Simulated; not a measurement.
Lattice dynamics at Γ of SrZn₂N₂ (P-3m1)

Perturbation theory with PBEsol on the PBEsol cell, ground state and force constants on a 9×9×4 mesh. Calculated for a static, non-magnetic cell.

Space group P-3m1 (No. 164), trigonal; a = 3.506 Å, c = 6.185 Å in the conventional setting, 13.17 Å³ an atom. Sr is surrounded by 6 N at 2.65 Å; Zn is surrounded by 4 N at 2.11–2.19 Å; N is surrounded by 4 Zn at 2.11–2.19 Å and 3 Sr at 2.65 Å.

```yaml
crystal:
  lattice:
    - [3.50583, 0.00000, 0.00000]
    - [-1.75292, 3.03614, 0.00000]
    - [0.00000, 0.00000, 6.18520]
  atoms:
    - { symbol: Sr, position: [0.00000, 0.00000, 0.50000] }
    - { symbol: Zn, position: [0.66667, 0.33333, 0.12974] }
    - { symbol: Zn, position: [0.33333, 0.66667, 0.87026] }
    - { symbol: N, position: [0.66667, 0.33333, 0.77530] }
    - { symbol: N, position: [0.33333, 0.66667, 0.22470] }
```

Optical modes without the longitudinal term:
```json
{"ω (cm⁻¹)": "129", "degeneracy": "2", "IR intensity, summed over the level ((D/Å)²/amu)": "0.48"}
{"ω (cm⁻¹)": "152", "degeneracy": "2", "IR intensity, summed over the level ((D/Å)²/amu)": "0.00"}
{"ω (cm⁻¹)": "205", "degeneracy": "1", "IR intensity, summed over the level ((D/Å)²/amu)": "18.47"}
{"ω (cm⁻¹)": "205", "degeneracy": "1", "IR intensity, summed over the level ((D/Å)²/amu)": "0.00"}
{"ω (cm⁻¹)": "293", "degeneracy": "1", "IR intensity, summed over the level ((D/Å)²/amu)": "21.12"}
{"ω (cm⁻¹)": "342", "degeneracy": "2", "IR intensity, summed over the level ((D/Å)²/amu)": "71.22"}
{"ω (cm⁻¹)": "374", "degeneracy": "2", "IR intensity, summed over the level ((D/Å)²/amu)": "0.00"}
{"ω (cm⁻¹)": "459", "degeneracy": "1", "IR intensity, summed over the level ((D/Å)²/amu)": "0.00"}
```

All optical modes at Γ are real, from 129 to 459 cm⁻¹ without the longitudinal term; this says nothing of other wave vectors. With the long-range field the highest mode reaches 503 cm⁻¹. By the program's warning the force constants, and with them frequencies and ε⁰, aren't converged on this mesh. Of the real levels 4 are infrared active, the strongest at 342 cm⁻¹.

The clamped-ion dielectric constant comes out as 8.49 in all directions. With the ions relaxed, ε⁰ is 18.8 along x and y, 30.7 along z. Born charges, averaged over directions: Sr +2.68, Zn +1.81, N -3.15 e.

Wall times: PBE band structure (5 atoms), 3.5 s; PBE relaxation (5 atoms), 13 s; PBEsol relaxation (5 atoms), 19 s; PBEsol phonon run, 4.6 min. They ran on 4 threads of Arm Neoverse V1. Launch command: `dft run input.yaml --threads 4 --pin off --max-ram 5529MiB --backend cpu --events-out ev --progress --plain --runs-dir out`. The times give a sense of scale, and aren't a controlled comparison. The hosts were shared, and the program was a development build.
